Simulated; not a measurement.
## InGaAs2: pressure against volume

InGaAs2, R3m, a = 4.153 Å, c = 20.424 Å. The structure is a Materials Project entry; whether it is the stable form wasn't checked. The program: PBEsol, PAW, 420 eV, Γ-centred 12×12×12 mesh on 4 atoms, Gaussian smearing 0.10 eV; no spin polarisation. Shape and atoms are relaxed at each volume; pressure is positive in compression.

| V (Å³/atom) | P (GPa) |
| --- | --- |
| 23.896 | ? |
| 24.659 | 1.95 |
| 25.422 | -0.02 |
| 26.184 | -1.69 |
| 26.947 | -3.09 |

**Question.** Take V0 = 25.422 Å³/atom, count pressures from its P0 = -0.02 GPa, fit the third-order Birch–Murnaghan form to the other rows, and predict the missing pressure.

**Answer.** With the Eulerian strain f = ½[(V0/V)^(2/3) − 1] and y = (P − P0)/[3f(1 + 2f)^(5/2)], the form is the line y = B0 + 1.5 B0 (B0′ − 4) f. Rows (f, y): 0.01026, 60.8; -0.00975, 60.0; -0.01905, 59.2. Means f = -0.006180, y = 60.000; Σ(Δf)² = 0.0004487, ΣΔfΔy = 0.02345; the slope is their ratio. y = 60.32 + 52.26 f GPa, so B0 = 60.3 GPa and B0′ = 4 + 2 × (52.26)/(3 × 60.32) = 4.58. At V = 23.896, f = 0.02107, y = 61.42 and P = 4.28 GPa. The run gave 4.29 GPa, so the fit is 0.01 GPa too low, a small miss on the scale of the series. The form still works here, 33 % of the fitted range beyond its end.

Wall times with 4 atoms in the input, where recorded: PBEsol cell relaxation, 1.8 min on one thread of AMD EPYC 9R45 (Zen 5); PBEsol fixed-volume relaxation (4 runs), 1.7 to 2.7 min each on one thread of Intel Xeon 6975P-C (Granite Rapids). This isn't a like-for-like benchmark. The hosts were shared with other jobs. The program was a development build.
